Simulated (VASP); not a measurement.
## InPt: equation of state with PBEsol

InPt:

```xyz
2
Lattice="1.5412 0.8898 4.3241 -1.5412 0.8898 4.3241 0.0000 -1.7796 4.3241" Properties=species:S:1:pos:R:3 pbc="T T T"
Pt    0.0000   -1.7796    4.3241
In    0.0000    0.0000    6.4862
```

The cell comes from a database or a generator and needn't be the stable form of this composition.

```
Program             : VASP 6.6.1
Task                : equation of state
Functional          : PBEsol
Potentials or basis : VASP PAW PBE potentials, release 64 (Pt, In_d)
Cutoff              : 520 eV
k mesh              : 8 × 8 × 8
Occupations         : fermi-dirac, width 0.05 eV
Spin                : no spin polarisation
```

```json
{
  "Equilibrium volume": "17.79 Å³/atom",
  "Bulk modulus at fixed shape and positions": "156 GPa",
  "Pressure derivative of the bulk modulus": "5.4 (rough: it moves with the points fitted)"
}
```

Energy against volume, from the lowest point:
| volume (Å³/atom) | energy (meV/atom) |
| --- | --- |
| 17.078 | 15.18 |
| 17.434 | 3.65 |
| 17.789 | 0.00 |
| 18.145 | 3.27 |
| 18.501 | 12.64 |

All runs of the series together: 2.1 min on 1 thread of Intel(R) Xeon(R) Platinum 8559C (Emerald Rapids), with other jobs on the host.

Caveat: the cell was scaled at fixed shape and fractional positions, which overstates the stiffness of a crystal with free parameters, most of all of layers and chains; the PAW data sets were made with another functional, which shifts forces and pressure a little. The run has no spin-orbit coupling, so splittings on Pt are missing.
